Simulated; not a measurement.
## AlHO2: O-17 NMR of the central transition

Cell: a COD entry whose atoms were relaxed with PBE, the cell held.

Space group Pnma (No. 62); a = 9.3360, b = 2.8180, c = 4.3280 Å.

| site | Wyckoff | site symmetry | x | y | z |
| --- | --- | --- | --- | --- | --- |
| Al | 4c | .m. | 0.8584 | 0.2500 | 0.0488 |
| H | 4c | .m. | 0.0945 | 0.2500 | 0.4214 |
| O9 | 4c | .m. | 0.1960 | 0.2500 | 0.6994 |
| O13 | 4c | .m. | 0.0549 | 0.2500 | 0.2009 |

One atom of each set is listed.

The numbers come from a DFT calculation (PBE, plane waves and PAW, scalar-relativistic, 420 eV cutoff, Γ-centred 3×7×5 k-points, Fermi–Dirac smearing 0.02 eV).

O-17 has I = 5/2 and Q = -25.58 mb (Pyykkö 2018); at 35.2 T its Larmor frequency is ν₀ = 203.3 MHz. Only the quadrupole interaction is simulated: positions count from each site's isotropic chemical shift, and J coupling is left out, as are shift anisotropy and dipolar coupling, which fast spinning averages.

(1) What does the O-17 spectrum (fast magic-angle spinning) show for each site?

## Answers

(1) 

```
site                                         first shell  C_Q (MHz)     η  P_Q (MHz)  δ_QIS (ppm)  breadth (kHz)
  O9        3 Al at 1.85–1.86 Å; also 3 H at 1.53–2.60 Å       1.51  0.63       1.60       -0.374          0.176
 O13  1 H at 1.02 Å, 3 Al at 1.95 Å; also 1 Al at 3.03 Å      -4.53  0.11       4.54        -2.99           1.35
```

δ_QIS = −(ν_Q²/30ν₀²)[I(I+1) − 3/4](1 + η²/3) × 10⁶ ppm with ν_Q = 3|C_Q|/[2I(2I−1)]; it falls as 1/B₀² in ppm, and the breadth as 1/B₀ in kHz.

At O9 V_zz stands upright on the plane through its three neighbours (within 5°). At O13 V_zz points along its shortest bond, to H (within 3°).

At this cell the PBE pressure is 11 GPa, so with PBE the cell would grow if it were relaxed. The entry's cell may itself be off. The entry's hydrogen positions were far off; the other atoms hardly move on relaxation.

The relaxation (8 steps) took 52 s of wall time (52 s of CPU time) and 0.42 GiB at its peak, on 1 thread of Arm Neoverse V1 (aarch64; 8 cores open to the job, memory cap 2.5 GiB, no GPU), a shared host with a load of 0.3 a core.
